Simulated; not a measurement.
## AlCo₃C: computed properties

Level of theory: DFT PBE, scalar-relativistic, plane waves, PAW.

Plane waves to 420 eV, a k mesh through Γ of 10×10×10 on the computed 5-atom cell and Gaussian smearing (0.10 eV); no spin polarisation.

The structure is relaxed at this level of theory with its symmetry kept. Whether it is the stable form of this composition wasn't checked.

Symmetry: Pm-3m, No. 221, cubic system. Conventional cell: a = 3.719 Å, b = 3.719 Å, c = 3.719 Å, α = 90.00°, β = 90.00°, γ = 90.00°. Around Al (site symmetry m-3m) lie 12 Co at 2.63 Å. Co (site symmetry 4/mmm) has 2 C at 1.86 Å as nearest neighbours. Around C (site symmetry m-3m) lie 6 Co at 1.86 Å.

* Volume per atom: 10.28 Å³
* Formation energy from the elements' standard states (uncorrected): -0.221 eV/atom
* Kohn–Sham band gap: none (metal)
* Density of states at the Fermi level: 1.17 states/eV per cell
* Löwdin character within 0.5 eV of the Fermi level: Co 3d 88 %
* Bulk modulus: 233 GPa
* Its pressure derivative: 4.4

A ferromagnetic start lost its moments in a first run, so spin was left out; other magnetic orders weren't tried.

Run times: 12 of the runs behind this took 1.9 to 50 s of wall time each (median 4.7 s), on one thread (processor not recorded). For example: PBE single point (8 runs), 3.5 to 50 s each; PBE cell relaxation, 21 s. This isn't a like-for-like benchmark. The program was a development build.
